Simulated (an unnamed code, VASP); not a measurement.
**MgTe: VASP beside the unnamed code**

File INCAR:

```
SYSTEM = MgTe
PREC = Accurate
ENCUT = 520
EDIFF = 1E-6
ISMEAR = 0
SIGMA = 0.02
LREAL = .FALSE.
LASPH = .TRUE.
NELM = 100
ALGO = Normal
ISIF = 2
LWAVE = .FALSE.
LCHARG = .FALSE.
GGA = PS
NBANDS = 16
```

File KPOINTS:

```
Automatic mesh
0
G
  9 9 4
  0 0 0
```

The input POSCAR:

```
MgTe
1.0
    4.3883659533      0.0000000000      0.0000000000
   -2.1941829767      3.8004363966      0.0000000000
    0.0000000000      0.0000000000      7.5917070000
Mg Te
2 2
Direct
    0.3333333333      0.6666666667      0.0024443467
    0.6666666667      0.3333333333      0.4955833547
    0.3333333333      0.6666666667      0.3753681454
    0.6666666667      0.3333333333      0.8666041532
```

Input for the unnamed code:

```yaml
crystal:
  lattice:
    - [4.3883659533, 0.0, 0.0]
    - [-2.1941829767, 3.8004363966, 0.0]
    - [0.0, 0.0, 7.591707]
  atoms:
    - { symbol: Mg, position: [0.3333333333, 0.6666666667, 0.0024443467] }
    - { symbol: Mg, position: [0.6666666667, 0.3333333333, 0.4955833547] }
    - { symbol: Te, position: [0.3333333333, 0.6666666667, 0.3753681454] }
    - { symbol: Te, position: [0.6666666667, 0.3333333333, 0.8666041532] }
basis:
  ecutwfc: 420
kpoints:
  mp_grid: { grid: [9, 9, 4] }
hamiltonian:
  xc: pbesol
scf:
  occupations: { method: gaussian, width: 0.02 }
output:
  forces: true
  stress: true
  eigenvalues: true
```

Alike in both runs: task single point; functional PBEsol; k mesh 9 × 9 × 4; occupations gaussian, width 0.02 eV; no spin polarisation.

```csv
,VASP,unnamed code
version,VASP 6.6.1,unnamed code
potentials or method,"VASP PAW PBE potentials, release 64 (Mg, Te)","scalar-relativistic, plane waves, PAW"
plane-wave cutoff (eV),520,420
valence electrons in the cell,16,52
```

```tsv
	VASP	unnamed code	unnamed code less VASP
gap on the k mesh at the Fermi level (eV)	2.41	2.41	-0.002
least direct gap on the mesh (eV)	2.41	2.41	-0.002
pressure (GPa)	2.3	2.2	-0.07
largest component of the traceless stress (GPa)	2.44	2.42	-0.020
rms of the force components (eV/Å)	0.189	0.186	-0.0026
```

Atom by atom the forces differ by 0.003 eV/Å (rms over components). The two sets of potentials don't hold the same shells in valence.

Caveats: the PAW data sets were made with another functional, which shifts forces and pressure a little (VASP); spin-orbit coupling is left out, which moves the levels of the heavy elements; an odd mesh through Γ misses points on the zone boundary, where band edges often lie.

Cost of the runs:

- unnamed code: 25 s of wall time on 1 thread (processor not recorded), started by `dft run input.yaml --threads 1 --pin off --max-ram 1331MiB --backend cpu --events-out ev --progress --plain --runs-dir out`.

Each time is that of a single run on a host shared with other jobs, which can slow it. A run may also have computed things that aren't shown. The unnamed code was a development build. These times show the scale of the cost.
